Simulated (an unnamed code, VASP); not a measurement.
## CdTe: VASP beside the unnamed code

```
Cd Te
1.0
     0.00000    3.27790    3.27790
     3.27790    0.00000    3.27790
     3.27790    3.27790    0.00000
Cd Te
1 1
Direct
  0.00000 0.00000 0.00000
  0.25000 0.25000 0.25000
```

Alike in both runs: functional r2SCAN; k mesh 8 × 8 × 8; occupations gaussian, width 0.02 eV; no spin polarisation.

The unnamed code relaxed the structure, and its values are those at the end. VASP's run is a single point on that final structure, the one shown.

```csv
,VASP,unnamed code
version,VASP 6.6.1,unnamed code
potentials or method,"VASP PAW PBE potentials, release 64 (Cd, Te)","scalar-relativistic, plane waves, PAW"
plane-wave cutoff (eV),520,500
valence electrons in the cell,18,36
```

|  | VASP | unnamed code | unnamed code less VASP |
| --- | --- | --- | --- |
| gap on the k mesh at the Fermi level (eV) | 1.16 | 1.17 | +0.008 |
| least direct gap on the mesh (eV) | 1.16 | 1.17 | +0.008 |
| pressure (GPa) | 0.1 | 0.0 | -0.10 |

The two sets of potentials don't hold the same shells in valence.

Caveats: the PAW data sets were made with another functional, which shifts forces and pressure a little (VASP); spin-orbit coupling is left out, which moves the levels of the heavy elements. r2SCAN opens gaps a little over a GGA but as a rule still falls short of measured ones.

Run times:

|  | VASP | unnamed code |
| --- | --- | --- |
| wall time | not given | 7.6 s |
| run on | 1 core | 2 threads |
| processor | AMD EPYC 7R13 (Zen 3) | AMD EPYC 9R45 (Zen 5) |
| launch command | `mpirun -np 1 vasp_std > vasp.out` | `dft run input.yaml --threads 2 --pin off --max-ram 5120MiB --backend cpu --events-out ev --progress --plain --runs-dir out` |

Each time is that of a single run on a host shared with other jobs, which can slow it. The unnamed code's time covers its whole relaxation, of 5 steps. The unnamed code was a development build.
